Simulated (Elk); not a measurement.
The system is MgS (Niningerite).

```
S Mg
1.0
     0.00000    2.60165    2.60165
     2.60165    0.00000    2.60165
     2.60165    2.60165    0.00000
S Mg
1 1
Direct
  0.50000 0.50000 0.50000
  0.00000 0.00000 0.00000
```

Base run:

```yaml
Program: Elk 11.2.3 (patched build)
Functional: TB-mBJ
Potentials_or_basis: APW+lo
rgkmax: 8
k_mesh: 9 × 9 × 9
Occupations: fermi-dirac, width 0.05 eV
Spin: no spin polarisation
```

Its results: band gap on the k mesh 4.13 eV, indirect (least direct gap 5.22 eV).

Task: The run is repeated on the same cell with these changes: functional from TB-mBJ to PBE. What comes out?

Result: Band gap on the k mesh 2.92 eV, indirect (least direct gap 3.72 eV).

Caveats: the mesh misses the band edges, which the band path finds closer together; this is a model potential without an energy functional, so only levels have meaning (some runs).

Wall-clock times with 2 atoms in the input: PBE band structure, 8.4 s; TB-mBJ band structure, 33 s. They ran on 2 threads of Intel Xeon Platinum 8581C (Emerald Rapids). The times give a sense of scale, and aren't a controlled comparison. The hosts were shared with other jobs.
